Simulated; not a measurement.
The system is NbRh.

```
CELL_PARAMETERS angstrom
2.84200 0.00000 0.00000
0.00000 2.84200 0.00000
0.00000 0.00000 3.80900
ATOMIC_POSITIONS crystal
Rh 0.50000 0.50000 0.50000
Nb 0.00000 0.00000 0.00000
```

```yaml
Program: an electronic-structure code
Task: relaxation of cell and atoms
Functional: BLYP
Dispersion: D4
Potentials_or_basis: built-in PAW
Cutoff: "420 eV (not typed: the program's choice for these potentials)"
k_mesh: 9 × 9 × 7
Occupations: fermi-dirac, width 0.05 eV
Spin: no spin polarisation
```

At the start: volume 15.38 Å³/atom.

Where does the relaxation end?

It ends after 5 steps and the volume is 15.76 Å³/atom (+2.5 %); space group P4/mmm (No. 123, to 0.05 Å).

Step by step:
```csv
step,energy change (eV),largest force (eV/Å),volume (Å³)
1,0.0000,0.0000,30.77
2,-0.0178,0.0000,31.55
3,-0.0179,0.0000,31.54
4,-0.0179,0.0000,31.52
5,-0.0182,0.0000,31.52
```

Final structure:
```cif
data_structure
_symmetry_space_group_name_H-M 'P 1'
_symmetry_Int_Tables_number 1
_cell_length_a 2.8491
_cell_length_b 2.8491
_cell_length_c 3.8835
_cell_angle_alpha 90.000
_cell_angle_beta 90.000
_cell_angle_gamma 90.000
_cell_volume 31.52
loop_
_atom_site_label
_atom_site_type_symbol
_atom_site_fract_x
_atom_site_fract_y
_atom_site_fract_z
_atom_site_occupancy
Rh1 Rh 0.50000 0.50000 0.50000 1
Nb1 Nb 0.00000 0.00000 0.00000 1
```

Caveat: the plane-wave basis is chosen anew once the cell has moved, so the energies of steps on either side of that aren't comparable; pairwise dispersion overbinds metals, which lowers pressure and volume; the PAW data sets come from PBE, with cores solved anew for the run's functional, which leaves a small shift of forces and pressure.

Cost: the BLYP+D4 cell relaxation behind this (2 atoms in its input) took 6.1 s (wall time) on 2 threads of Arm Neoverse V2, with a peak memory of 0.34 GiB. The command was `dft run input.yaml --threads 2 --pin off --max-ram 5632MiB --backend cpu --events-out ev --progress --plain --runs-dir out`. The host was shared, so the time is rough. The program was a development build.
